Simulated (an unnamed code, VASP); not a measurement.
Given: the input of a run of VASP 6.6.1 on BaO.

Contents of INCAR:

```
SYSTEM = BaO
ALGO     = Normal         ! electronic algorithm
EDIFF    = 1E-7           ! SCF threshold, eV
ENCUT    = 520            ! plane-wave cutoff, eV
GGA      = PE             ! functional
ISIF     = 2              ! what is computed and relaxed
ISMEAR   = -1             ! smearing method
LASPH    = .True.         ! aspherical terms in the spheres
LCHARG   = .False.        ! write CHGCAR
LREAL    = .False.        ! projectors in reciprocal space
LWAVE    = .False.        ! write WAVECAR
NBANDS   = 24             ! bands
NELM     = 100            ! most SCF steps
PREC     = Accurate       ! precision mode
SIGMA    = 0.05           ! smearing width, eV
```

Contents of KPOINTS:

```
k-points
0
Gamma
  8 8 4
  0 0 0
```

POSCAR

```
BaO
1.0
    3.7930042767      0.0000000000      0.0000000000
   -1.8965021383      3.2848380603      0.0000000000
    0.0000000000      0.0000000000      6.6095387894
Ba O
2 2
Direct
    0.6666666667      0.3333333333      0.7500000000
    0.3333333333      0.6666666667      0.2500000000
    0.0000000000      0.0000000000      0.0000000000
    0.0000000000      0.0000000000      0.5000000000
```

Potentials or basis: VASP PAW PBE potentials, release 64 (Ba_sv, O).

The run is started by

```bash
$ cat potpaw_PBE.64/Ba_sv/POTCAR potpaw_PBE.64/O/POTCAR > POTCAR
$ mpirun -np 1 vasp_std > vasp.out
```

Question: Translate it to the unnamed code. Potentials there: unnamed-code PAW.

Answer: As run (the cutoff follows the program's own potentials):

The input input.yaml:

```yaml
crystal:
  lattice:
    - [3.7930042767, 0.0, 0.0]
    - [-1.8965021383, 3.2848380603, 0.0]
    - [0.0, 0.0, 6.6095387894]
  atoms:
    - { symbol: Ba, position: [0.6666666667, 0.3333333333, 0.75] }
    - { symbol: Ba, position: [0.3333333333, 0.6666666667, 0.25] }
    - { symbol: O, position: [0.0, 0.0, 0.0] }
    - { symbol: O, position: [0.0, 0.0, 0.5] }
hamiltonian:
  xc: pbe
  pseudopotentials: { kind: paw }
kpoints:
  mp_grid: { grid: [8, 8, 4] }
scf:
  occupations: { method: fermi_dirac, width: 0.05 }
output:
  forces: true
  stress: true
  eigenvalues: true
```

Potentials or basis: unnamed-code PAW.

Command:

```console
$ dft run input.yaml --threads 2 --pin off --max-ram 5120MiB --backend cpu --events-out ev --progress --plain --runs-dir out
```

Both were run:

|  | VASP | unnamed code | unnamed code less VASP |
| --- | --- | --- | --- |
| gap on the k mesh at the Fermi level (eV) | 2.38 | 2.53 | +0.144 |
| least direct gap on the mesh (eV) | 2.45 | 2.56 | +0.113 |
| pressure (GPa) | 2.9 | 1.1 | -1.82 |
| largest component of the traceless stress (GPa) | 0.01 | 0.06 | +0.050 |

Caveats: spin-orbit coupling is left out, which moves the levels of the heavy elements. A k mesh can miss the band edges.

Run times:

|  | VASP | unnamed code |
| --- | --- | --- |
| wall time | not given | 2.4 s |
| run on | 1 core | 2 threads |
| processor | AMD EPYC 7R43 (Zen 3) | Intel Xeon at 2.7 GHz |
| launch command | `mpirun -np 1 vasp_std > vasp.out` | `dft run input.yaml --threads 2 --pin off --max-ram 5120MiB --backend cpu --events-out ev --progress --plain --runs-dir out` |

Each run was timed once on a host shared with other jobs, which can slow it. A run may also have computed things that aren't shown. The unnamed code was a development build.
